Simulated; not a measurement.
Runs of the program on MgF2. Symmetry: Amm2, No. 38, orthorhombic system. Conventional cell: a = 3.245 Å, b = 2.831 Å, c = 6.991 Å, α = 90.00°, β = 90.00°, γ = 90.00°. Mg (site symmetry mm2) is surrounded by 7 F at 2.01 to 2.18 Å. F (site symmetry mm2) is surrounded by 3 Mg at 2.01 to 2.05 Å. F (site symmetry mm2) is surrounded by 4 Mg at 2.18 Å and 2 F at 2.45 Å. The cell comes from a database or a generator and needn't be the stable form of this composition.

```csv
share of exact exchange,gap on the mesh (eV),pressure (GPa),largest force (eV/Å)
0.3,8.45,-4.5,0.06
0.25,7.98,-3.8,(a)
0.2,7.51,-3.0,(c)
0.15,7.04,-2.2,(b)
```

Alike in all rows: task single point; level HSE06 form with a typed share of exact exchange; potentials or basis built-in PAW; no spin polarisation; cell as given; k mesh 4 × 5 × 5; cutoff (eV) 420; smearing fermi-dirac 0.05 eV; the mesh is coarse, so values aren't converged.

Problem. Fill in the values left out.

Solution. (a) 0.05; (b) 0.03; (c) 0.04.

Caveats: all runs use coarse meshes; odd divisions of the mesh miss points on the zone boundary, where band edges often lie, so the gap on the mesh can be too wide; the PAW data sets come from PBE, with cores solved anew for the run's functional, which leaves a small shift of forces and pressure; the thresholds are loose for stress.

A k mesh can miss the band edges.

Cost: 4 timed runs behind this (inputs of 3 atoms) took 7.2 to 8.7 s of wall time each, on 2 threads of Intel Xeon 6975P-C (Granite Rapids). Launch command: `dft run input.yaml --threads 2 --pin off --max-ram 5632MiB --backend cpu --events-out ev --progress --plain --runs-dir out`. The hosts were shared, so the times are rough. The program was a development build.
